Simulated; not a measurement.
WO3:

```
W O
1.0
     5.30310    0.00000    0.00000
     0.00000    5.30310    0.00000
     0.00000    0.00000    3.93480
W O
2 6
Cartesian
  0.0000 2.6515 0.2613
  2.6515 0.0000 3.6735
  0.0000 2.6515 1.9910
  2.6515 0.0000 1.9438
  1.3258 1.3258 0.0000
  3.9773 1.3258 0.0000
  3.9773 3.9773 0.0000
  1.3258 3.9773 0.0000
```

| Item | Value |
| --- | --- |
| Program | unnamed code |
| Task | relaxation of cell and atoms |
| Functional | RPBE |
| Dispersion | D4 |
| Potentials or basis | built-in PAW |
| Cutoff | 420 eV (not typed: the program's choice for these potentials) |
| k mesh | 5 × 5 × 7 |
| Occupations | fermi-dirac, width 0.05 eV |
| Spin | no spin polarisation |

At the start: volume 13.83 Å³/atom.

Question: Where does the relaxation end?

Answer: It ends after 9 steps and the volume is 14.17 Å³/atom (+2.5 %); space group P4/nmm (No. 129, to 0.05 Å).

Step by step:
```
step  energy change (eV)  largest force (eV/Å)  volume (Å³)
   1              0.0000                1.0302       110.66
   2             -0.0464                0.0059       113.21
   3             -0.0474                0.0381       113.10
   4             -0.0476                0.0448       113.09
   5             -0.0474                0.0587       113.15
   6             -0.0474                0.0049       113.21
   7             -0.0583                0.0047       113.21
   8             -0.0579                0.0017       113.38
   9             -0.0585                0.0018       113.38
```

Final structure:
```yaml
crystal:
  lattice:
    - [5.32435, 0.00000, 0.00000]
    - [0.00000, 5.32435, 0.00000]
    - [0.00000, 0.00000, 3.99957]
  atoms:
    - { symbol: W, position: [0.00000, 0.50000, 0.07149] }
    - { symbol: W, position: [0.50000, 0.00000, 0.92851] }
    - { symbol: O, position: [0.00000, 0.50000, 0.50893] }
    - { symbol: O, position: [0.50000, 0.00000, 0.49107] }
    - { symbol: O, position: [0.25000, 0.25000, 0.00000] }
    - { symbol: O, position: [0.75000, 0.25000, 0.00000] }
    - { symbol: O, position: [0.75000, 0.75000, 0.00000] }
    - { symbol: O, position: [0.25000, 0.75000, 0.00000] }
```

Caveat: the plane-wave basis is chosen anew once the cell has moved, so the energies of steps on either side of that aren't comparable; the pressure holds a Pulay correction of +0.6 GPa for the finite cutoff; the PAW data sets come from PBE, with cores solved anew for the run's functional, which leaves a small shift of forces and pressure.

Time and hardware: a run of the RPBE+D4 cell relaxation behind this (8 atoms in its input) took 20 s on 4 threads of Arm Neoverse V1, with a peak memory of 0.48 GiB. The command was `dft run input.yaml --threads 4 --pin off --max-ram 11264MiB --backend cpu --events-out ev --progress --plain --runs-dir out`. The host was shared, and the program was a development build.
